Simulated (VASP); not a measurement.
Set up this calculation in VASP 6.6.1, as the native input.

```
Task                   : relaxation of cell and atoms
Functional             : PBE
Potentials or basis    : VASP PAW PBE potentials, release 64 (Cu, Cl)
Cutoff                 : 600 eV
k mesh                 : 9 × 9 × 4
Occupations            : gaussian, width 0.03 eV
Spin                   : no spin polarisation
Further INCAR settings : ALGO = Normal; EDIFF = 1e-06; IBRION = 2; EDIFFG = -0.01; NSW = 90; ISIF = 3
```

The structure of CuCl lies in POSCAR:

```
CuCl
1.0
    3.9100000000      0.0000000000      0.0000000000
   -1.9550000000      3.3861593288      0.0000000000
    0.0000000000      0.0000000000      6.4200000000
Cu Cl
2 2
Direct
    0.3333333333      0.6666666667      0.0000000000
    0.6666666667      0.3333333333      0.5000000000
    0.3333333333      0.6666666667      0.3850000000
    0.6666666667      0.3333333333      0.8850000000
```

One way to write it, as run:

INCAR

```
ALGO = Normal
EDIFF = 1E-6
EDIFFG = -0.01
ENCUT = 600
GGA = PE
IBRION = 2
ISIF = 3
ISMEAR = 0
LASPH = T
LCHARG = F
LREAL = F
LWAVE = F
NELM = 80
NSW = 90
PREC = Accurate
SIGMA = 0.03
```

KPOINTS

```
k-points
0
Gamma
  9 9 4
```

Potentials or basis: VASP PAW PBE potentials, release 64 (Cu, Cl).

The run is started by

```sh
$ cat potpaw_PBE.64/Cu/POTCAR potpaw_PBE.64/Cl/POTCAR > POTCAR
$ mpirun -np 1 vasp_std > vasp.out
```

Results of the run:

```json
{"Relaxed volume": "20.01 Å³/atom", "Relaxed cell": "a = 3.822 Å, b = 3.822 Å, c = 6.326 Å, α = 90.00°, β = 90.00°, γ = 120.00°", "Space group after relaxing (to 0.05 Å)": "P6_3mc (No. 186)", "Energy gained by relaxing": "11.4 meV/atom", "Ionic steps": "18", "Pressure after relaxing": "-0.1 GPa", "Band gap on the k mesh": "0.56 eV, direct"}
```

Caveat: an odd mesh through Γ misses points on the zone boundary, where band edges often lie.

Run time: 9.2 min on 1 thread of Intel(R) Xeon(R) Platinum 8559C (Emerald Rapids), on a shared host, peak memory 0.27 GiB.
